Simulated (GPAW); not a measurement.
Runs of GPAW 26.7.0 on GaP. Symmetry: P6_3mc, No. 186, hexagonal system. Conventional cell: a = 3.917 Å, b = 3.917 Å, c = 6.457 Å, α = 90.00°, β = 90.00°, γ = 120.00°. Ga (site symmetry 3m) has 4 P at 2.40 to 2.41 Å as nearest neighbours. P (site symmetry 3m) has 4 Ga at 2.40 to 2.41 Å as nearest neighbours. Measurements of this composition are mostly on another form, of space group No. 216.

| task | level | potentials or basis | cell | k mesh | smearing | response ecut | maxiter | response k mesh | response bands | kernels | mesh quality | gap on the mesh (eV) |
| --- | --- | --- | --- | --- | --- | --- | --- | --- | --- | --- | --- | --- |
| dielectric tensor | LDA | the program's PAW data sets (release 1.2.1) made for this functional, pw | P6_3mc, 21.45 Å³/atom | 7 × 7 × 4 | fermi-dirac 0.001 eV | 80 eV | 150 | 10 × 10 × 5 | 48 | ["RPA"] | not flagged | (a) |
| single point | LDA | the program's PAW data sets (release 1.2.1) made for this functional, pw | P6_3mc, 20.24 Å³/atom | 7 × 7 × 4 | fermi-dirac 0.05 eV | - | 120 | - | - | - | not flagged | 1.25 |
| single point | HSE06 | GPAW PAW data sets (gpaw-data 1.2.1), pw | P6_3mc, 20.24 Å³/atom | 4 × 4 × 2 | fermi-dirac 0.05 eV | - | 60 | - | - | - | coarse | 2.19 |
| single point | PBE0 | GPAW PAW data sets (gpaw-data 1.2.1), pw | P6_3mc, 20.24 Å³/atom | 4 × 4 × 2 | fermi-dirac 0.05 eV | - | 60 | - | - | - | coarse | (b) |
| dielectric tensor | LDA | the program's PAW data sets (release 1.2.1) made for this functional, pw | P6_3mc, 19.02 Å³/atom | 7 × 7 × 4 | fermi-dirac 0.001 eV | 80 eV | 150 | 10 × 10 × 5 | 48 | ["RPA"] | not flagged | 1.37 |

Alike in all rows: no spin polarisation; cutoff (eV) 500.

**Question.** Fill in the values left out.

**Answer.** (a) 1.09; (b) 2.90.

Caveats: some runs use coarse meshes; an odd mesh through Γ misses points on the zone boundary, where band edges often lie (some runs); the long-wavelength limit can be off by a per cent or two (some runs); exact exchange converges slowly with the k mesh, and this mesh is small (some runs); the PAW data sets were made with another functional, which shifts forces and pressure a little (some runs); the cutoff is short for stress and forces, so pressures can be off by a GPa or more (some runs); the data sets keep Ga 3d, Li 1s and Be 1s frozen, and some such compounds lay over 1.5 % in volume off other programs (some runs).

A k mesh can miss the band edges, and the runs leave out spin-orbit coupling on Ga.

Runs at the PBE level aren't shown here.

Run times: 5 timed runs behind this (inputs of 4 atoms) took 18 s to 4.5 min of wall time each (median 3.5 min), on 1 to 4 threads or MPI ranks of Arm Neoverse V2 or Intel Xeon Platinum 8375C (Ice Lake). Of these: LDA single point, 18 s on one thread; HSE06 single point, 4.3 min on 4 MPI ranks; PBE0 single point, 4.5 min on 4 MPI ranks. Each time covers all that its run computed. The hosts were shared with other jobs.
